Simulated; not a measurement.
SnO:

```
CELL_PARAMETERS angstrom
3.81370 0.00000 0.00000
0.00000 3.81370 0.00000
0.00000 0.00000 4.88691
ATOMIC_POSITIONS crystal
Sn 0.50000 0.00000 0.76463
Sn 0.00000 0.50000 0.23537
O 0.00000 0.00000 0.00000
O 0.50000 0.50000 0.00000
```

The cell is a database's computed one.

Base run:

```yaml
Program: an electronic-structure code
Functional: r2SCAN
Potentials_or_basis: all-electron LAPW, scalar-relativistic
Cutoff: 318 eV
Density_cutoff: 1274 eV
Basis_error_allowed: 0.002 eV/atom
k_mesh: 7 × 7 × 6
Occupations: fermi-dirac, width 0.05 eV
Spin: no spin polarisation
```

Its results: band gap on the k mesh 0.50 eV, indirect (least direct gap 2.41 eV); pressure -0.4 GPa; largest force 0.131 eV/Å.

Task: After a change of settings the same cell gave: band gap on the k mesh 0.46 eV, indirect (least direct gap 2.01 eV); pressure -3.3 GPa; largest force 0.236 eV/Å. Which change was it?
A. functional from r2SCAN to LDA
B. functional from r2SCAN to PBE
C. functional from r2SCAN to PBEsol
D. functional from r2SCAN to PBEsol; basis error allowed from 0.002 eV/atom to 0.001 eV/atom

Result: A.

Caveats: spin-orbit coupling is left out, which moves the levels of the heavy elements; the mesh misses the band edges, which the band path finds closer together.

Not every run made on this cell is shown here.

Timing: 7 timed runs behind this (inputs of 4 atoms) needed 10 to 32 s of wall time each (median 26 s), on 2 threads of various Arm Neoverse and Intel Xeon processors. For example: PBE single point, 17 s; PBEsol band structure, 26 s; LDA band structure, 28 s; r2SCAN band structure, 32 s. Each time covers all that its run computed. The hosts were shared, and the program was a development build.
